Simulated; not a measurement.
**BaLiF3: the effect of functional**

The system is BaLiF3.

```
Ba F Li
1.0
     3.98858    0.00000    0.00000
     0.00000    3.98858    0.00000
     0.00000    0.00000    3.98858
Ba F Li
1 3 1
Direct
  0.00000 0.00000 0.00000
  0.50000 0.00000 0.50000
  0.50000 0.50000 0.00000
  0.00000 0.50000 0.50000
  0.50000 0.50000 0.50000
```

The cell comes from a database or a generator and needn't be the stable form of this composition.

Alike in all runs:

* Program: an electronic-structure code
* Task: band structure
* Potentials or basis: all-electron LAPW, scalar-relativistic
* Basis error allowed: 0.002 eV/atom
* k mesh: 7 × 7 × 7
* Occupations: fermi-dirac, width 0.05 eV
* Spin: no spin polarisation

| functional | cutoff | gap on the mesh (eV) | pressure (GPa) |
| --- | --- | --- | --- |
| PBEsol | 259 eV (chosen from the basis error) | ? | ? |
| LDA | 258 eV (chosen from the basis error) | 6.56 | -5.9 |
| r2SCAN | 259 eV (chosen from the basis error) | 7.39 | -0.4 |

Task: What does the run with functional PBEsol give?

Result: gap on the mesh 6.58 eV; pressure -1.7 GPa.

Caveats: spin-orbit coupling is left out, which moves the levels of the heavy elements.

Wall-clock times with 5 atoms in the input: LDA band structure, 4.8 s; PBEsol band structure, 5 s; r2SCAN band structure, 6.1 s. They ran on 4 threads of Arm Neoverse V1. The times give a sense of scale, and aren't a controlled comparison. The hosts were shared with other jobs. The program was a development build.
